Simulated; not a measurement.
**VO2**

The computed numbers are results of PBE+U (U_eff = 3.2 eV on V 3d), scalar-relativistic (collinear spin) in a plane-wave PAW code at 420 eV, Γ-centred 6×6×6 mesh, 0.05 eV Gaussian smearing. The datasets are the program's generated set soft_2.

```yaml
crystal:
  lattice:
    - [4.48264, 0.00000, 0.00000]
    - [0.00000, 4.48264, 0.00000]
    - [0.00000, 0.00000, 3.02469]
  atoms:
    - { symbol: V, position: [0.00000, 0.00000, 0.00000] }
    - { symbol: V, position: [0.50000, 0.50000, 0.50000] }
    - { symbol: O, position: [0.29895, 0.29895, 0.00000] }
    - { symbol: O, position: [0.20105, 0.79895, 0.50000] }
    - { symbol: O, position: [0.70105, 0.70105, 0.00000] }
    - { symbol: O, position: [0.79895, 0.20105, 0.50000] }
```

The chain of runs began from a measured cell (COD), expanded in volume. The relaxation kept the space group but changed the cell's proportions, one axis by 5 % at equal volume, so the results may not describe the measured structure. The database's entry of this formula in the relaxed cell's space group, P4_2/mnm, has axes of 4.555 × 4.555 × 2.853 Å and 9.86 Å³/atom (2018), the relaxed one 4.483 × 4.483 × 3.025 Å and 10.13.

Magnetic state: ferromagnetic, site spin moments V 0.86; O -0.06 μB.

The cell is relaxed to zero pressure at this level.

Elastic constants come from the stress of slightly strained cells with relaxed atoms, in GPa, Voigt order xx, yy, zz, yz, xz, xy in the Cartesian frame of the vectors above.

```
319.3 196.8 170.6   0.0   0.0   0.0
196.8 319.3 170.6   0.0   0.0   0.0
170.6 170.6 404.1   0.0   0.0   0.0
  0.0   0.0   0.0 130.6   0.0   0.0
  0.0   0.0   0.0   0.0 130.6   0.0
  0.0   0.0   0.0   0.0   0.0 225.2
```

Task: Work out the Voigt, Reuss and Hill moduli.

Result: Voigt: K = (C11 + C22 + C33 + 2(C12 + C13 + C23))/9 = 235 GPa, G = (C11 + C22 + C33 − C12 − C13 − C23 + 3(C44 + C55 + C66))/15 = 131 GPa. Reuss, from the compliances S = C⁻¹: K = 234 GPa, G = 110 GPa. Hill means: K = 235 GPa, G = 120 GPa.

Task: And Young's modulus, Poisson's ratio, Pugh's ratio and the anisotropy?

Result: E = 9KG/(3K + G) = 309 GPa, ν = (3K − 2G)/(6K + 2G) = 0.28, K/G = 1.95 (over the 1.75 that Pugh's rule, made for metals, takes as the line between brittle and ductile), universal anisotropy index 5G_V/G_R + K_V/K_R − 6 = 0.96. The eigenvalues of C are 123, 131, 131, 212, 225, 708 GPa, all positive.

Task: What sound velocities and Debye temperature follow for a polycrystal?

Result: With a density of 4.532 g/cm³ (mean mass 27.6 u, 10.13 Å³/atom), K = 234.8 and G = 120.4 GPa from the unrounded constants, v_l = √((K + 4G/3)/ρ) = 9340 m/s and v_t = √(G/ρ) = 5160 m/s. The mean [(1/v_l³ + 2/v_t³)/3]^(−1/3) is 5740 m/s, and θ_D = (ħ/k_B)(6π²/V)^(1/3) v_m ≈ 790 K, with V the volume an atom. This is the low-temperature, elastic estimate.

The equation of state, an independent route, gives B0 = 234 GPa; its match is the Reuss value, 234 GPa, which holds for uniform pressure.

Cost: 2.1 min on 4 threads of Arm Neoverse V2, with other jobs on the host, peak memory 0.72 GiB.

Open d and f shells can converge to several self-consistent states; this is the one that the run reached. Site moments are of spin, integrated over atomic spheres.
